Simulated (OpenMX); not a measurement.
# Cu3N under changes of volume

One of the cells (13.794 Å³/atom); the others are scaled copies at fixed shape and fractional positions:

```
Cu N
1.0
     3.80700    0.00000    0.00000
     0.00000    3.80700    0.00000
     0.00000    0.00000    3.80700
Cu N
3 1
Cartesian
  0.0000 0.0000 1.9035
  0.0000 1.9035 0.0000
  1.9035 0.0000 0.0000
  0.0000 0.0000 0.0000
```

- Program: OpenMX 3.8.5
- Functional: PBE
- Potentials or basis: OpenMX 2013 PBE set, Cu6.0H-s2p2d1, N6.0-s2p2, fixed grid of 50 × 50 × 50 points
- k mesh: 7 × 7 × 7
- Occupations: fermi-dirac, width 0.05 eV
- Spin: no spin polarisation

| volume (Å³/atom) | energy over the lowest point (meV/atom) | gap on the mesh (eV) |
| --- | --- | --- |
| 12.966 | 81.08 | 1.22 |
| 13.242 | 54.22 | 1.27 |
| 13.518 | 33.94 | 1.32 |
| 13.794 | 18.65 | 1.37 |
| 14.070 | 8.03 | 1.42 |
| 14.346 | ? | ? |
| 14.622 | 0.00 | 1.52 |

Question: What does the run at 14.346 Å³/atom give?

Answer: Energy over the lowest point 2.23 meV/atom; gap on the mesh 1.47 eV.

Worked out: A Birch-Murnaghan fit of order 3 (a polynomial in V^(-2/3)) to the other rows has its minimum at 14.65 Å³/atom, just outside them, with B0 = V·E''(V) = 108 GPa and B' = 4.5. It gives 2.11 meV/atom at 14.346 Å³/atom, against the run's 2.23. A straight line through the other rows of the gap, of slope 2.5 eV per unit of ln V, gives 1.47 eV, against the run's 1.47.

Energies are extrapolated to zero smearing.

Caveats: the transition metal has a single d function, too few for pressures, volumes and moments; an odd mesh through Γ misses points on the zone boundary, where band edges often lie; the basis of atomic orbitals isn't converged, which shifts pressures, moduli and gaps.

Cost: 7 timed runs behind this (PBE single point; inputs of 4 atoms) needed 53 to 59 s of wall time each (median 56 s), on one thread of Arm Neoverse V2. Launch command: `openmx Cu3N.dat -nt 1 > Cu3N.std`. The hosts were shared, so the times are rough.
